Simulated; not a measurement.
CsH:

```xyz
2
Lattice="3.8184 0.0000 0.0000 0.0000 3.8184 0.0000 0.0000 0.0000 3.8184" Properties=species:S:1:pos:R:3 pbc="T T T"
Cs    0.0000    0.0000    0.0000
H     1.9092    1.9092    1.9092
```

The cell comes from a database or a generator and needn't be the stable form of this composition.

Base run:

* Program: an electronic-structure code
* Functional: PBE
* Potentials or basis: all-electron LAPW, scalar-relativistic
* Cutoff: 91 eV (chosen from the basis error)
* Basis error allowed: 0.002 eV/atom
* k mesh: 5 × 5 × 5
* Occupations: fermi-dirac, width 0.04 eV
* Spin: no spin polarisation

Its results: band gap on the k mesh 3.35 eV, indirect (least direct gap 3.42 eV); pressure 0.4 GPa.

**Question.** The run is repeated on the same cell with these changes: k mesh from 5 × 5 × 5 to 4 × 4 × 4. What comes out?

**Answer.** Band gap on the k mesh 2.67 eV, indirect (least direct gap 2.76 eV); pressure 0.4 GPa.

Caveats: spin-orbit coupling is left out, which moves the levels of the heavy elements; an odd mesh through Γ misses points on the zone boundary, where band edges often lie (some runs).

Cost: of two timed runs behind this (PBE single point; inputs of 2 atoms), the shorter took 0.93 s of wall time and the longer 4.4 s, on one thread of AMD EPYC 7571 or Intel Xeon 6975P-C (Granite Rapids). The hosts were shared, so the times are rough. The program was a development build.
